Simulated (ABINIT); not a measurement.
Crystal: SiS2.

```
S Si
1.0
    -2.77961    2.77961    4.33698
     2.77961   -2.77961    4.33698
     2.77961    2.77961   -4.33698
S Si
4 2
Cartesian
  1.3898 1.5732 3.2527
  1.5732 -1.3898 5.4212
  1.2064 4.1694 1.0842
  1.3898 1.2064 -1.0842
  0.0000 0.0000 0.0000
  0.0000 2.7796 2.1685
```

The cell comes from a database or a generator and needn't be the stable form of this composition.

| Item | Value |
| --- | --- |
| Program | ABINIT 10.8.3 (patched build) |
| Task | relaxation of cell and atoms |
| Functional | PBEsol |
| Potentials or basis | JTH PAW PBE v2.0 |
| Cutoff | 544 eV |
| k mesh | 4 × 4 × 4 |
| Occupations | fermi-dirac, width 0.05 eV |
| Spin | no spin polarisation |

At the start: pressure 0.0 GPa; volume 22.34 Å³/atom.

Problem. Where does the relaxation end?

Solution. Over 8 steps the energy falls by 2.3 meV/atom and the volume is 21.79 Å³/atom (-2.5 %); space group I-42d (No. 122, to 0.05 Å).

Step by step:
```tsv
step	energy change (eV)	largest force (eV/Å)	pressure (GPa)	volume (Å³)
1	0.0000	0.1632	0.01	134.03
2	-0.0014	0.1389	-0.11	134.04
3	-0.0081	0.0046	-0.66	133.40
4	-0.0110	0.0381	-0.60	132.44
5	-0.0135	0.0028	0.00	130.65
6	-0.0136	0.0038	0.00	130.72
7	-0.0137	0.0107	0.02	130.77
8	-0.0138	0.0078	0.01	130.72
```

Final structure:
```cif
data_structure
_symmetry_space_group_name_H-M 'P 1'
_symmetry_Int_Tables_number 1
_cell_length_a 5.8011
_cell_length_b 5.8011
_cell_length_c 5.8011
_cell_angle_alpha 123.202
_cell_angle_beta 123.202
_cell_angle_gamma 84.539
_cell_volume 130.72
loop_
_atom_site_label
_atom_site_type_symbol
_atom_site_fract_x
_atom_site_fract_y
_atom_site_fract_z
_atom_site_occupancy
S1 S 0.65139 0.62500 0.52639 1
S2 S 0.37500 0.90139 0.02639 1
S3 S 0.87500 0.34861 0.97361 1
S4 S 0.09861 0.12500 0.47361 1
Si1 Si 0.00000 0.00000 0.00000 1
Si2 Si 0.75000 0.25000 0.50000 1
```

Caveat: the PAW data sets were made with another functional, which shifts forces and pressure a little.

Cost: the PBEsol cell relaxation behind this (6 atoms in its input) needed 6 min on one thread of Intel Xeon 6975P-C (Granite Rapids). Command: `abinit run.abi > log 2>&1`. The host was shared with other jobs.
